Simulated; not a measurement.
**EuMg (Pm-3m): moments, gap and shell filling against U**

```xyz
2
Lattice="4.0413 0.0000 0.0000 0.0000 4.0413 0.0000 0.0000 0.0000 4.0413" Properties=species:S:1:pos:R:3 pbc="T T T"
Eu    2.0207    2.0207    2.0207
Mg    0.0000    0.0000    0.0000
```

The geometry is a structure from the Materials Project, held fixed and not relaxed.

Common settings: PBE, 8×8×8 k mesh, Fermi–Dirac smearing of 0.05 eV. PAW means the program on its default frozen-core files; LAPW is all-electron LAPW. Site moments are integrated in spheres about the atoms, whose radii differ between the methods. Start moments of the first PAW run (μB): Eu1 7.

U is Dudarev's effective value on Löwdin-orthogonalised free-atom orbitals with fully localised double counting, unless a row says otherwise (a row with U and J takes Liechtenstein's form); the search for lower states is left at its default. Gaps are Kohn–Sham gaps on the k mesh over both spins.

| run | largest site moment PAW (μB) | largest site moment LAPW (μB) | gap PAW (eV) | gap LAPW (eV) | Eu f electrons PAW | electrons LAPW | P PAW (GPa) | P LAPW (GPa) |
| --- | --- | --- | --- | --- | --- | --- | --- | --- |
| no U | 6.90 | 7.08 | metal | metal | 6.86 | 6.86 | -0.5 | -0.5 |
| U = 2 eV on Eu f | 6.97 | 7.14 | metal | metal | 6.94 | 6.94 | 0.1 | 0.1 |
| U = 4 eV on Eu f | 7.00 | 7.17 | metal | metal | 6.97 | 6.97 | 0.5 | 0.5 |
| U = 6 eV on Eu f | 7.02 | 7.19 | metal | metal | 6.98 | 6.98 | 0.7 | 0.7 |

Spin–orbit coupling is left out although heavy atoms are present. In at least one run the program's final test of stability wasn't made or came to no verdict. With open f shells a run can end in a state that isn't the lowest. These are results for the start and cell typed. The real compound can order otherwise, in a larger cell, or not at all, since semilocal functionals at zero temperature often overstate magnetism.

Timing: 8 timed runs behind this (inputs of 2 atoms) needed 5.1 to 15 s of wall time each (median 12 s), on one thread of Intel Xeon 6975P-C (Granite Rapids). Launch command: `dft run input.yaml --threads 1 --pin off --max-ram 3072MiB --backend cpu --events-out ev --progress --plain --runs-dir out`. The hosts were shared with other jobs. The program was a development build.
